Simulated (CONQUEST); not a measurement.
As: equation of state with PBE

As:

```
As
1.0
     3.76159    0.00000    0.00000
     0.00000    6.51527    0.00000
     0.00000    0.00000   10.54219
As
12
Direct
  0.00000 0.00000 0.77400
  0.00000 0.33333 0.44067
  0.00000 0.66667 0.10733
  0.50000 0.16667 0.10733
  0.50000 0.50000 0.77400
  0.50000 0.83333 0.44067
  0.00000 0.00000 0.22600
  0.00000 0.33333 0.89267
  0.00000 0.66667 0.55933
  0.50000 0.16667 0.55933
  0.50000 0.50000 0.22600
  0.50000 0.83333 0.89267
```

```yaml
Program: CONQUEST 1.3
Task: equation of state
Functional: PBE
Potentials_or_basis: PseudoDojo NC PBE, DZP, grid of 36 × 64 × 100 points
k_mesh: 7 × 4 × 3
Occupations: fermi-dirac, width 0.05 eV
Spin: no spin polarisation
Solver: diagonalisation
SCF_tolerance: 1e-06
```

```json
{
 "Equilibrium volume": "23.15 Å³/atom (rough: see the caveat)",
 "Bulk modulus at fixed shape and positions": "62 GPa (rough)"
}
```

Energy against volume, from the lowest point:
| volume (Å³/atom) | energy (meV/atom) |
| --- | --- |
| 20.239 | 93.34 |
| 20.669 | 64.45 |
| 21.100 | 41.77 |
| 21.530 | 24.72 |
| 21.961 | 12.27 |
| 22.392 | 4.09 |
| 22.822 | 0.00 |

All runs of the series together: 13 min on 1 thread of Intel(R) Xeon(R) Platinum 8488C (Sapphire Rapids), with other jobs on the host.

Caveat: the minimum lies near or beyond the end of the volumes run; the DZP basis gives volumes some 2 % larger than converged bases do, and moduli off by several per cent; the cell was scaled at fixed shape and fractional positions, which overstates the stiffness of a crystal with free parameters, most of all of layers and chains; the basis of atomic orbitals isn't converged, which shifts pressures, moduli and gaps.
